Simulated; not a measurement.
Gradients around a point defect in ZnO with Na replacing Zn

Defect: Na replacing Zn, cell charge -1, 48 atoms; a supercell of ZnO (wurtzite type, P6_3mc) built from an entry of the Crystallography Open Database (COD), with all atoms left at the host's positions.

```
Na Zn O
1.0
     6.49862    0.00000    0.00000
    -4.87396    8.44195    0.00000
     0.00000    0.00000   10.41142
Na Zn O
1 23 24
Direct
  0.16667 0.22222 0.25000
  0.16667 0.22222 0.75000
  0.16667 0.55556 0.25000
  0.16667 0.55556 0.75000
  0.16667 0.88889 0.25000
  0.16667 0.88889 0.75000
  0.66667 0.22222 0.25000
  0.66667 0.22222 0.75000
  0.66667 0.55556 0.25000
  0.66667 0.55556 0.75000
  0.66667 0.88889 0.25000
  0.66667 0.88889 0.75000
  0.33333 0.11111 0.00000
  0.33333 0.11111 0.50000
  0.33333 0.44444 0.00000
  0.33333 0.44444 0.50000
  0.33333 0.77778 0.00000
  0.33333 0.77778 0.50000
  0.83333 0.11111 0.00000
  0.83333 0.11111 0.50000
  0.83333 0.44444 0.00000
  0.83333 0.44444 0.50000
  0.83333 0.77778 0.00000
  0.83333 0.77778 0.50000
  0.33333 0.11111 0.18951
  0.33333 0.11111 0.68951
  0.33333 0.44444 0.18951
  0.33333 0.44444 0.68951
  0.33333 0.77778 0.18951
  0.33333 0.77778 0.68951
  0.83333 0.11111 0.18951
  0.83333 0.11111 0.68951
  0.83333 0.44444 0.18951
  0.83333 0.44444 0.68951
  0.83333 0.77778 0.18951
  0.83333 0.77778 0.68951
  0.16667 0.22222 0.43950
  0.16667 0.22222 0.93951
  0.16667 0.55556 0.43950
  0.16667 0.55556 0.93951
  0.16667 0.88889 0.43950
  0.16667 0.88889 0.93951
  0.66667 0.22222 0.43950
  0.66667 0.22222 0.93951
  0.66667 0.55556 0.43950
  0.66667 0.55556 0.93951
  0.66667 0.88889 0.43950
  0.66667 0.88889 0.93951
```

Sites (sets of like atoms) are named by element and the number of their first atom in this list.

The defect sits at fractional position (0.1667, 0.2222, 0.2500).

Computed with an electronic-structure code: DFT, PBE, plane waves and PAW, scalar-relativistic, 420 eV cutoff, Γ-centred 3×2×2 k-points, Fermi–Dirac smearing 0.01 eV, cell charge -1.

Conventions: |V_zz| ≥ |V_yy| ≥ |V_xx|, η = (V_xx − V_yy)/V_zz, C_Q = eQV_zz/h.

Moments used: Q(23Na) = 104.0 mb; Q(17O) = -25.58 mb; Q(67Zn) = 122.0 mb.

The last gradient column comes from a run on the pure host: its own cell of 4 atoms at the same lattice, PBE, 12×12×7 k-points, atoms as given. Small differences can come from the two k-meshes. Its pressure is 5 GPa.

**Question.** List the sites by distance from the defect with their parameters.

**Answer.** The run is not spin-polarised.

```json
{"site": "Na", "atoms alike": "1", "distance (Å)": "0.00", "to the next image (Å)": "6.50", "V_zz (10²¹ V/m²)": "0.15", "η": "0.14", "C_Q (MHz)": "0.383", "V_zz (η) in the pure host": "Zn 0.095 (0.00)"}
{"site": "O37", "atoms alike": "1", "distance (Å)": "1.97", "to the next image (Å)": "6.79", "V_zz (10²¹ V/m²)": "-6.08", "η": "0.03", "C_Q (MHz)": "3.76", "V_zz (η) in the pure host": "-0.18 (0.00)"}
{"site": "O27", "atoms alike": "1", "distance (Å)": "1.98", "to the next image (Å)": "6.79", "V_zz (10²¹ V/m²)": "-6.18", "η": "0.03", "C_Q (MHz)": "3.82", "V_zz (η) in the pure host": "-0.18 (0.00)"}
{"site": "O31", "atoms alike": "1", "distance (Å)": "1.98", "to the next image (Å)": "5.00", "V_zz (10²¹ V/m²)": "-6.58", "η": "0.04", "C_Q (MHz)": "4.07", "V_zz (η) in the pure host": "-0.18 (0.00)"}
{"site": "O25", "atoms alike": "1", "distance (Å)": "1.98", "to the next image (Å)": "5.00", "V_zz (10²¹ V/m²)": "-6.58", "η": "0.04", "C_Q (MHz)": "4.07", "V_zz (η) in the pure host": "-0.18 (0.00)"}
{"site": "Zn15", "atoms alike": "1", "distance (Å)": "3.21", "to the next image (Å)": "7.25", "V_zz (10²¹ V/m²)": "-1.21", "η": "0.33", "C_Q (MHz)": "-3.58", "V_zz (η) in the pure host": "0.095 (0.00)"}
{"site": "Zn16", "atoms alike": "1", "distance (Å)": "3.21", "to the next image (Å)": "7.25", "V_zz (10²¹ V/m²)": "-1.24", "η": "0.05", "C_Q (MHz)": "-3.65", "V_zz (η) in the pure host": "0.095 (0.00)"}
{"site": "Zn14", "atoms alike": "2", "distance (Å)": "3.21", "to the next image (Å)": "5.60", "V_zz (10²¹ V/m²)": "-1.16", "η": "0.25", "C_Q (MHz)": "-3.43", "V_zz (η) in the pure host": "0.095 (0.00)"}
{"site": "Zn19", "atoms alike": "1", "distance (Å)": "3.21", "to the next image (Å)": "5.60", "V_zz (10²¹ V/m²)": "-1.28", "η": "0.30", "C_Q (MHz)": "-3.79", "V_zz (η) in the pure host": "0.095 (0.00)"}
{"site": "Zn13", "atoms alike": "1", "distance (Å)": "3.21", "to the next image (Å)": "5.60", "V_zz (10²¹ V/m²)": "-1.29", "η": "0.30", "C_Q (MHz)": "-3.80", "V_zz (η) in the pure host": "0.095 (0.00)"}
{"site": "O38", "atoms alike": "1", "distance (Å)": "3.23", "to the next image (Å)": "7.18", "V_zz (10²¹ V/m²)": "-0.41", "η": "0.30", "C_Q (MHz)": "0.252", "V_zz (η) in the pure host": "-0.18 (0.00)"}
{"site": "Zn5", "atoms alike": "1", "distance (Å)": "3.25", "to the next image (Å)": "5.63", "V_zz (10²¹ V/m²)": "-1.30", "η": "0.60", "C_Q (MHz)": "-3.83", "V_zz (η) in the pure host": "0.095 (0.00)"}
{"site": "Zn8", "atoms alike": "1", "distance (Å)": "6.14", "to the next image (Å)": "6.14", "V_zz (10²¹ V/m²)": "-0.22", "η": "0.77", "C_Q (MHz)": "-0.651", "V_zz (η) in the pure host": "0.095 (0.00)"}
{"site": "O30", "atoms alike": "1", "distance (Å)": "6.75", "to the next image (Å)": "6.75", "V_zz (10²¹ V/m²)": "-0.34", "η": "0.22", "C_Q (MHz)": "0.209", "V_zz (η) in the pure host": "-0.18 (0.00)"}
```

The nearest sites are listed, then the nearest (where missing) and the farthest of each element: 14 of 46 sites, with |V_zz| up to 1.57 on the others.

Against the pure host, among the host's own atoms, the gradient tensor moves most on O25 at 1.98 Å, by 6.65 along its most changed direction (V_zz from -0.18 to -6.58, now along another axis); on O30, the farthest listed (6.75 Å), it moves by 0.16. On O27, O31, O25, Zn16, Zn14 and Zn5 the largest value lies along another axis than in the host, so the two V_zz can't be compared directly. On Zn15, Zn19, Zn13 and Zn8 the defect's part outweighs the host's, and V_zz turns sign along the same axis.

The impurity has 4 O at 1.97–1.98 Å; also 1 O at 3.23 Å.

The defect repeats with the cell of 48 atoms, so it feels its images. Zn8 and O30 lie about as near to a second image as to the first, so V_zz and η there (zeros too) aren't those beside a lone defect. The shape of the repeated cell lowers the symmetry of the defect's site from 3m to 1, so η and the spread among like neighbours partly reflect the cell. A uniform background compensates the cell's charge. With a gap of 0.7 eV on this mesh, small gradients can still move by 0.1 × 10²¹ V/m² or more as the k-mesh gets denser. The cell keeps the host's lattice, and with the defect in it the PBE pressure is 6 GPa (in a charged cell this depends on the convention for the mean potential). The neighbours have not yet relaxed around the defect (largest force 2.4 eV/Å), and relaxing can change the values around it severalfold.

Of two timed runs behind this (inputs of 4 to 48 atoms), the shorter needed 19 s of wall time and the longer 51 s, on 1 to 4 threads of Arm Neoverse N1 or Intel Xeon 6975P-C (Granite Rapids). Launch command of the longer: `dft run input.yaml --threads 4 --pin off --max-ram 8192MiB --backend cpu --events-out ev --progress --plain --runs-dir out`. The machines were shared, so the times are rough. The program was a development build.
